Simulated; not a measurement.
# B2W (P6/mmm): convergence with k mesh

Aim: find how far k mesh must go before the results for B2W settle, at PBE+U. This setting moves, with any that are tied to it; all else stays.

All numbers are computed with an electronic-structure code; they aren't measurements. Logs are shortened: lines on timing, memory, paths and dates and some standing lists are left out, and cuts for length are marked.

## (1) The structure

Symmetry: P6/mmm, No. 191, hexagonal system. The conventional cell has a = 3.020 Å, b = 3.020 Å, c = 3.050 Å, α = 90.00°, β = 90.00°, γ = 120.00°. Around W (site symmetry 6/mmm) lie 12 B at 2.32 Å. B (site symmetry -6m2) has 3 B at 1.74 Å as nearest neighbours.

## (2) With k mesh 3 × 3 × 3

input.yaml reads:

```yaml
crystal:
  lattice:
    - [3.02, 0.0, 0.0]
    - [-1.51, 2.6153967194, 0.0]
    - [0.0, 0.0, 3.05]
  atoms:
    - { symbol: W, position: [0.0, 0.0, 0.0] }
    - { symbol: B, position: [0.6666666667, 0.3333333333, 0.5] }
    - { symbol: B, position: [0.3333333333, 0.6666666667, 0.5] }
hamiltonian:
  xc: pbe
  pseudopotentials: { kind: paw_fr }
  hubbard: { sites: [{ species: W, l: d, u_eff: 8.0 }] }
magnetization:
  noncollinear: true
  spin_orbit: true
kpoints:
  mp_grid: { grid: [3, 3, 3] }
scf:
  occupations: { method: cold, width: 0.05 }
output:
  forces: true
  stress: true
  eigenvalues: true
```

Potentials or basis: built-in PAW.

Launch:

```console
dft run input.yaml --threads 2 --pin off --max-ram 5632MiB --backend cpu --events-out ev --progress --plain --runs-dir out
```

Standard output:

```text
Warning: RAYON_NUM_THREADS=2 ignored (pool sized by the plan → 2); use --threads N
W: projections on atomic orbitals take those of the free atom [Kr 4d10 4f14] 5s2 5p6 5d4 6s2, of charge +0.00 (hamiltonian.pseudopotentials.projection_atoms); the dataset's partial waves leave at most 1.4e-6 of an orbital's norm unspanned inside its sphere
B: projections on atomic orbitals take those of the free atom [He] 2s2 2p1, of charge +0.00 (hamiltonian.pseudopotentials.projection_atoms); the dataset's partial waves leave at most 9.2e-14 of an orbital's norm unspanned inside its sphere
Engine: dft, aarch64-unknown-linux-gnu
Pseudopotentials: kind: paw_fr
Pseudopotential: W, paw_fr, valence charge 14, recommended cutoff 420 eV (normal), W.paw#standard-fr
Pseudopotential: B, paw_fr, valence charge 3, recommended cutoff 420 eV (normal), B.paw#standard-fr
Functional definition: PBE
  parameter kappa = 0.804
  parameter beta = 0.06672455060314922
  exchange = pbe_x(kappa = kappa, mu = beta*pi^2/3)
  correlation = pbe_c(beta = beta)
non-collinear run that drives no moment, with spin-orbit: no starting moment large enough to seed its density (crystal.atoms[].spin), no starting occupations that ask for one, no magnetisation constraint and no magnetic field, so the semilocal B_xc is pinned to zero
Crystal: 3 atoms, lattice volume = 24.090 Å³
Basis set: ecut = 420 eV, 467 PW (Γ), exchange–correlation on 48×48×48 points (8 copies of the dense FFT grid, shifted against one another)
Bands: 28, of which v1, the nominal top of the filled ones, is band 20 counted from 1 (19 counted from 0)
Symmetry: 24 space group operations + 24 with time reversal
Magnetic group: BNS 191.234 (UNI 1464), of the structure as read, at distance tolerance 2.9e-5 Å
k-points: 6 of 27
Projection manifold: j_resolved (fully-relativistic pseudo-atomic orbitals)
Non-local potential: W, projectors of the file, l = 0: 3, l = 1: 4, l = 2: 4, l = 3: 2
Non-local potential: B, projectors of the file, l = 0: 2, l = 1: 4, l = 2: 2
PAW form: soft (Blöchl's): semilocal exchange-correlation on the pseudo side does not see the compensation charge
PAW one-centre angular grid: W, 590 points (default); XC on 64 Gauss nodes
PAW one-centre angular grid: B, 110 points (default); XC on 64 Gauss nodes
Initial density: superposition of atomic densities (chi_scale 0.1, normalization cell, long waves kept (reshape's long-wave potential 0.00 eV rms))
Initial wavefunctions: pseudopotential atomic-orbital guess
Functional: x = pbe(κ = 0.804, μ = 0.2195149727645171), c = pbe(β = 0.06672455060314922)
SCF iter   1: F=—  HF=-10712.696316 eV  |F-HF|=—  |Δ(HF+E_count)|=         —  Δρ=1.49e-1  dr2=9.47e0  dr2_m=0.00e0 (ungated)  ethr=3.10e-3  |M|=0.00e0 ∫|m|=0.00e0 μB  |m|>n=0.0e0 m-floor=0.0e0 τ_xc=0.0e0  β_m=0.30  ⟨swp⟩=6.0  Hψ=890  notcnv=0
preconditioner: auto → none  [insulator: Δε(μ)=0.376 eV  Ē_g=11.135 eV  σ=0.050 eV  W_gap=0.83  n_scr=8 (ndim 8)  ℏωp=26.2 eV  f_vac=0.000  D(μ)=3.64/eV (n_scr^D=70)  ε∞_Penn≈6.5]
SCF iter   2: F=—  HF=-10709.967559 eV  |F-HF|=—  |Δ(HF+E_count)|=    2.73e0  S|Δr|=    0.00e0  Δρ=3.61e-2  dr2=2.12e-1  dr2_m=0.00e0 (ungated)  ethr=3.10e-3  |M|=0.00e0 ∫|m|=0.00e0 μB  |m|>n=0.0e0 m-floor=0.0e0 τ_xc=0.0e0  β_m=0.32  ⟨swp⟩=3.2  Hψ=392  notcnv=0  defer=14
SCF iter   3: F=—  HF=-10710.197930 eV  |F-HF|=—  |Δ(HF+E_count)|=   2.30e-1  S|Δr|=    0.00e0  Δρ=2.39e-2  dr2=5.37e-2  dr2_m=0.00e0 (ungated)  ethr=1.06e-3  |M|=0.00e0 ∫|m|=0.00e0 μB  |m|>n=0.0e0 m-floor=0.0e0 τ_xc=0.0e0  β_m=0.66  ⟨swp⟩=2.5  Hψ=292  notcnv=0  defer=14
[... 9 lines left out ...]
SCF 1 converged in 12 iterations: F = -10711.027188 eV  dr2 = 2.28e-8
SCF converged after 12 iterations
Stability not checked: this state was not tested for a lower state beside it, because cold or Methfessel-Paxton smearing, or corrected tetrahedra, fill the levels in a way that the test cannot read (fill_not_monotonic; see scf.lower_state_search)
Magnetization: |M| = 0.0000 μB,  M = (+0.0000, +0.0000, +0.0000) μB
Absolute magnetization: 0.0000 μB (∫|m|)
  site 0: m = (+0.0000, +0.0000, +0.0000) μB, |m| = 0.0000 μB  (R = 0.96 Å)
  site 1: m = (+0.0000, +0.0000, +0.0000) μB, |m| = 0.0000 μB  (R = 0.72 Å)
  site 2: m = (+0.0000, +0.0000, +0.0000) μB, |m| = 0.0000 μB  (R = 0.72 Å)
Free energy (F): -10711.027188 eV
Harris-Foulkes:  -10711.027188 eV  (|F-HF|=9.15e-9)
Internal energy: -10711.024390 eV  (E = F + TS)
E sigma→0 (E₀):  -10711.026255 eV
Entropy (-TS):   -0.002798 eV (-0.933 meV/atom)
Fermi energy:    22.487586 eV
--- Per-component energies (eV) ---
  E_band       = -18.941058
  E_kinetic    = 568.707141
  E_local      = -630.412830  (includes V_loc(G=0)·N_el)
  E_nonlocal   = 20.867134
  E_hartree    = 240.051477
  E_xc         = -337.019206
  E_vxc        = -323.040317  (∫ρ·V_xc dr)
  E_hubbard    = 7.796484  (on-site DFT+U / exact-exchange correction)
  E_vhub       = -3.819289  (the Hubbard potential's part of the band-sum identity)
  E_paw        = -8742.306189  (= ΣΔE_a)
  E_vpaw       = -131.345297  (= ΣTr[D̂ρ^β])
  E_aug_tail   = -0.000065  (compensation charges beyond the density's cutoff)
  E_ewald      = -1838.708337
  E_smearing   = -0.002798  (= −TS)
  E_closure    = -0.000000  (closes the sum)
  Σ components = -10711.027188   (vs F -10711.027188, Δ=0.00e0)
--- Hubbard shell moments (per corrected site; Tr N, ν in electrons; μ in μ_B) ---
  shell 0: Tr N=4.8530  μ_S=(+0.0000, +0.0000, +0.0000)  μ_L=(+0.0000, +0.0000, +0.0000)  μ=(+0.0000, +0.0000, +0.0000)  ν=0.1391 along (-0.000, -0.000, +1.000)
--- Forces (eV/Å), atoms counted from 1 ---
  atom   1  W      0.00000000     0.00000000     0.00000000
  atom   2  B     -0.00000000     0.00000000     0.00000000
  atom   3  B      0.00000000    -0.00000000    -0.00000000
  max |Σ_I F_I| component: 1.11e-16 eV/Å
--- Stress (GPa, compression-positive) ---
       45.570112      -0.000000       0.000000
       -0.000000      45.570112       0.000000
        0.000000       0.000000      96.430836
  P = ⅓ Tr σ = 62.5237 GPa (625.237 kbar)
--- Band table (eV; the first three rows and the last of 6) ---
  k-point 0: bands = ["-51.9639", "-51.9639", "-23.3912", "-23.3912", "-13.7982", "-13.7982", "-13.4551", "-13.4551", "6.2078", "6.2078", "13.8610", "13.8610", "16.1503", "16.1503", "17.6073", "17.6073", "19.0998", "19.0998", "24.2864", "24.2864", "24.6588", "24.6588", "25.8975", "25.8975", "26.4376", "26.4376", "26.4385", "26.4385"]
  k-point 1: bands = ["-51.9662", "-51.9662", "-23.4343", "-23.4343", "-13.7610", "-13.7610", "-13.7383", "-13.7383", "8.2682", "8.2682", "12.2580", "12.2580", "17.6704", "17.6704", "19.0331", "19.0331", "19.8445", "19.8445", "20.9817", "20.9817", "21.1697", "21.1697", "22.1360", "22.1360", "23.8594", "23.8594", "26.1194", "26.1194"]
  k-point 2: bands = ["-51.9307", "-51.9307", "-23.4957", "-23.4957", "-14.1892", "-14.1892", "-13.4794", "-13.4794", "8.4925", "8.4925", "13.3409", "13.3409", "15.1007", "15.1007", "17.4268", "17.4268", "17.5148", "17.5148", "22.5087", "22.5087", "23.6704", "23.6704", "24.8994", "24.8994", "25.0726", "25.0726", "29.2645", "29.2645"]
  k-point 5: bands = ["-51.9058", "-51.9058", "-23.5706", "-23.5706", "-14.2888", "-14.2888", "-13.7667", "-13.7667", "11.6608", "11.6608", "11.7894", "11.7894", "14.4776", "14.4776", "16.6374", "16.6374", "17.3213", "17.3213", "21.3628", "21.3628", "25.7805", "25.7805", "27.3069", "27.3069", "27.8664", "27.8664", "29.1375", "29.1375"]
Occupation matrices written to <dir>
```

Wall time 2.2 s (2 threads of Arm Neoverse V1, shared host); peak memory 0.34 GiB.

Results:

| Quantity | Value |
| --- | --- |
| Free energy | -10711.0272 eV |
| Pressure | 62.5 GPa |
| Band gap on the k mesh | none (metal or under the smearing width) |

## (3) With k mesh 4 × 4 × 3

Edit input.yaml of step 2 so:

```diff
@@ -17,3 +17,3 @@
 kpoints:
-  mp_grid: { grid: [3, 3, 3] }
+  mp_grid: { grid: [4, 4, 3] }
 scf:
```

Potentials or basis: built-in PAW.

Launch:

```console
dft run input.yaml --threads 2 --pin off --max-ram 5632MiB --backend cpu --events-out ev --progress --plain --runs-dir out
```

Run time: 25 s. Hardware: 2 threads of Arm Neoverse V1, shared host; peak memory 0.36 GiB.

What came out:

```yaml
Free_energy: -10711.1766 eV
Pressure: 41.9 GPa
Band_gap_on_the_k_mesh: none (metal or under the smearing width)
```

## (4) With k mesh 5 × 5 × 4

Edit input.yaml of step 3 so:

```diff
@@ -17,3 +17,3 @@
 kpoints:
-  mp_grid: { grid: [4, 4, 3] }
+  mp_grid: { grid: [5, 5, 4] }
 scf:
```

Launch:

```console
dft run input.yaml --threads 2 --pin off --max-ram 5632MiB --backend cpu --events-out ev --progress --plain --runs-dir out
```

It took 42 s on 2 threads of Arm Neoverse V1, shared host; peak memory 0.4 GiB.

Results:

- Free energy: -10711.2674 eV
- Pressure: 42.6 GPa
- Band gap on the k mesh: none (metal or under the smearing width)

## (5) With k mesh 6 × 6 × 5

Edit input.yaml of step 4 so:

```diff
@@ -17,3 +17,3 @@
 kpoints:
-  mp_grid: { grid: [5, 5, 4] }
+  mp_grid: { grid: [6, 6, 5] }
 scf:
```

Launch:

```console
dft run input.yaml --threads 2 --pin off --max-ram 5632MiB --backend cpu --events-out ev --progress --plain --runs-dir out
```

Run time: 5.4 s. Hardware: 2 threads of Arm Neoverse V1, shared host; peak memory 0.39 GiB.

What came out:

```yaml
Free_energy: -10711.2160 eV
Pressure: 38.2 GPa
Band_gap_on_the_k_mesh: none (metal or under the smearing width)
```

## (6) With k mesh 7 × 7 × 6

Edit input.yaml of step 5 so:

```diff
@@ -17,3 +17,3 @@
 kpoints:
-  mp_grid: { grid: [6, 6, 5] }
+  mp_grid: { grid: [7, 7, 6] }
 scf:
```

Potentials or basis: built-in PAW.

Launch:

```console
dft run input.yaml --threads 2 --pin off --max-ram 5632MiB --backend cpu --events-out ev --progress --plain --runs-dir out
```

It took 5.9 s on 2 threads of Arm Neoverse V1, shared host; peak memory 0.43 GiB.

It converged, with:

| Property | Result |
| --- | --- |
| Free energy | -10711.2295 eV |
| Pressure | 38.2 GPa |
| Band gap on the k mesh | none (metal or under the smearing width) |

## (7) With k mesh 9 × 9 × 8

Edit input.yaml of step 6 so:

```diff
@@ -17,3 +17,3 @@
 kpoints:
-  mp_grid: { grid: [7, 7, 6] }
+  mp_grid: { grid: [9, 9, 8] }
 scf:
```

Launch:

```console
dft run input.yaml --threads 2 --pin off --max-ram 5632MiB --backend cpu --events-out ev --progress --plain --runs-dir out
```

Wall time 10 s (2 threads of Arm Neoverse V1, shared host); peak memory 0.49 GiB.

Results (log left out):

| Quantity | Value |
| --- | --- |
| Free energy | -10711.1969 eV |
| Pressure | 38.9 GPa |
| Band gap on the k mesh | none (metal or under the smearing width) |

## (8) With k mesh 11 × 11 × 10

Edit input.yaml of step 7 so:

```diff
@@ -17,3 +17,3 @@
 kpoints:
-  mp_grid: { grid: [9, 9, 8] }
+  mp_grid: { grid: [11, 11, 10] }
 scf:
```

Launch:

```console
dft run input.yaml --threads 2 --pin off --max-ram 5632MiB --backend cpu --events-out ev --progress --plain --runs-dir out
```

Wall time 16 s (2 threads of Arm Neoverse V1, shared host); peak memory 0.56 GiB.

It converged, with:

```yaml
Free_energy: -10711.2063 eV
Pressure: 39.1 GPa
Band_gap_on_the_k_mesh: none (metal or under the smearing width)
```

## (9) With k mesh 14 × 14 × 12

Edit input.yaml of step 8 so:

```diff
@@ -17,3 +17,3 @@
 kpoints:
-  mp_grid: { grid: [11, 11, 10] }
+  mp_grid: { grid: [14, 14, 12] }
 scf:
```

Potentials or basis: built-in PAW.

Launch:

```console
dft run input.yaml --threads 2 --pin off --max-ram 5632MiB --backend cpu --events-out ev --progress --plain --runs-dir out
```

Wall time 31 s (2 threads of Arm Neoverse V1, shared host); peak memory 0.71 GiB.

Results (log left out):

```
Free energy            : -10711.2042 eV
Pressure               : 39.0 GPa
Band gap on the k mesh : none (metal or under the smearing width)
```

## (10) With k mesh 17 × 17 × 14

Edit input.yaml of step 9 so:

```diff
@@ -17,3 +17,3 @@
 kpoints:
-  mp_grid: { grid: [14, 14, 12] }
+  mp_grid: { grid: [17, 17, 14] }
 scf:
```

Launch:

```console
dft run input.yaml --threads 2 --pin off --max-ram 5632MiB --backend cpu --events-out ev --progress --plain --runs-dir out
```

Wall time 52 s (2 threads of Arm Neoverse V1, shared host); peak memory 0.92 GiB.

It converged, with:

```
Free energy            : -10711.2060 eV
Pressure               : 38.8 GPa
Band gap on the k mesh : none (metal or under the smearing width)
```

## (11) Result

| k mesh | energy less the tightest run, at zero smearing (meV/atom) | pressure (GPa) | SCF cycles | CPU time (s) | peak memory (GiB) |
| --- | --- | --- | --- | --- | --- |
| 3 × 3 × 3 | 59.93 | 62.52 | 12 | 4.1 | 0.34 |
| 4 × 4 × 3 | 9.72 | 41.90 | 307 | 48 | 0.36 |
| 5 × 5 × 4 | -20.37 | 42.58 | 310 | 80 | 0.4 |
| 6 × 6 × 5 | -3.18 | 38.24 | 12 | 9.7 | 0.39 |
| 7 × 7 × 6 | -7.77 | 38.16 | 10 | 11 | 0.43 |
| 9 × 9 × 8 | 2.95 | 38.94 | 10 | 21 | 0.49 |
| 11 × 11 × 10 | -0.11 | 39.09 | 10 | 32 | 0.56 |
| 14 × 14 × 12 | 0.62 | 39.01 | 13 | 61 | 0.71 |
| 17 × 17 × 14 | 0.00 | 38.85 | 13 | 100 | 0.92 |

Against the tightest run, the energy stays within 1 meV/atom from 11 × 11 × 10 on. Not settled before the last step: the pressure (to 0.1 GPa). Meshes of other sizes hit other points, so gaps and Fermi surfaces needn't settle smoothly. The tightest run that finished is the yardstick and may itself not be fully converged.

Caveats: the pressure on the cell as given is tens of GPa; U without spin polarisation on a metal has little footing; the U is typed as a test and isn't derived for this compound.
